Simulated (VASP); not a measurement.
A run of VASP 6.6.1:

INCAR

```
SYSTEM = AlP
PREC = Accurate
ENCUT = 520
EDIFF = 1E-8
ISMEAR = 0
SIGMA = 0.02
LREAL = .False.
LASPH = .True.
NELM = 80
ALGO = Normal
ISIF = 2
LWAVE = .False.
LCHARG = .False.
GGA = PE
LEFG = .True.
```

Contents of KPOINTS:

```
Automatic mesh
0
Gamma
  8 8 8
  0 0 0
```

Contents of POSCAR:

```
AlP
1.0
    0.0000000000      2.7255000000      2.7255000000
    2.7255000000      0.0000000000      2.7255000000
    2.7255000000      2.7255000000      0.0000000000
P Al
1 1
Direct
    0.7500000000      0.7500000000      0.7500000000
    0.0000000000      0.0000000000      0.0000000000
```

Potentials or basis: VASP PAW PBE potentials, release 64 (P, Al).

The run is started by

```bash
$ cat potpaw_PBE.64/P/POTCAR potpaw_PBE.64/Al/POTCAR > POTCAR
$ mpirun -np 1 vasp_std > vasp.out
```

Hardware: 1 thread of Intel(R) Xeon(R) Platinum 8559C (Emerald Rapids), on a shared host.

**Question.** How long does it take, and how much memory?

**Answer.** Wall time 9.9 s on 1 thread of Intel(R) Xeon(R) Platinum 8559C (Emerald Rapids), with other jobs on the host, peak memory 0.15 GiB. Counts: scf iterations 15, k points 29.
